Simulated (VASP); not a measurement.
ScPt:

```
CELL_PARAMETERS angstrom
3.28943 0.00000 0.00000
0.00000 3.28943 0.00000
0.00000 0.00000 3.28943
ATOMIC_POSITIONS crystal
Sc 0.50000 0.50000 0.50000
Pt 0.00000 0.00000 0.00000
```

The cell comes from a database or a generator and needn't be the stable form of this composition.

- Program: VASP 6.6.1
- Task: relaxation of cell and atoms
- Functional: RPBE
- Potentials or basis: VASP PAW PBE potentials, release 64 (Sc_sv, Pt)
- Cutoff: 600 eV
- k mesh: 12 × 12 × 12
- Occupations: gaussian, width 0.1 eV
- Spin: no spin polarisation

At the start: pressure 5.6 GPa; volume 17.80 Å³/atom.

How do energy, volume and symmetry change on relaxing?

Over 15 steps the energy falls by 12.0 meV/atom and the volume is 18.51 Å³/atom (+4.0 %); space group Pm-3m (No. 221, to 0.05 Å).

The path:
| step | energy change (eV) | largest force (eV/Å) | pressure (GPa) | volume (Å³) |
| --- | --- | --- | --- | --- |
| 1 | 0.0000 | 0.0000 | 5.56 | 35.59 |
| 2 | 0.0093 | 0.0000 | -5.55 | 38.87 |
| 3 | -0.0241 | 0.0000 | -0.04 | 37.05 |
| 4 | -0.0241 | 0.0000 | 0.06 | 37.02 |
| 5 | -0.0241 | 0.0000 | 0.06 | 37.02 |
| 6 | -0.0241 | 0.0000 | 0.06 | 37.02 |
| 7 | -0.0241 | 0.0000 | 0.05 | 37.02 |
| 8 | -0.0241 | 0.0000 | 0.05 | 37.02 |
| 9 | -0.0241 | 0.0000 | 0.05 | 37.02 |
| 10 | -0.0241 | 0.0000 | 0.05 | 37.02 |
| 11 | -0.0241 | 0.0000 | 0.06 | 37.02 |
| 12 | -0.0241 | 0.0000 | 0.05 | 37.02 |
| 13 | -0.0241 | 0.0000 | 0.05 | 37.02 |
| 14 | -0.0241 | 0.0000 | 0.05 | 37.02 |
| 15 | -0.0241 | 0.0000 | 0.04 | 37.02 |

Final structure:
```
Sc Pt
1.0
     3.33293    0.00000    0.00000
     0.00000    3.33293    0.00000
     0.00000    0.00000    3.33293
Sc Pt
1 1
Direct
  0.50000 0.50000 0.50000
  0.00000 0.00000 0.00000
```

Caveat: the PAW data sets were made with another functional, which shifts forces and pressure a little.

The RPBE cell relaxation behind this (2 atoms in its input) needed 2.2 min of wall time on one MPI rank of AMD EPYC 9R14 (Zen 4). The command was `mpirun -np 1 vasp_std > vasp.out`. The host was shared with other jobs.
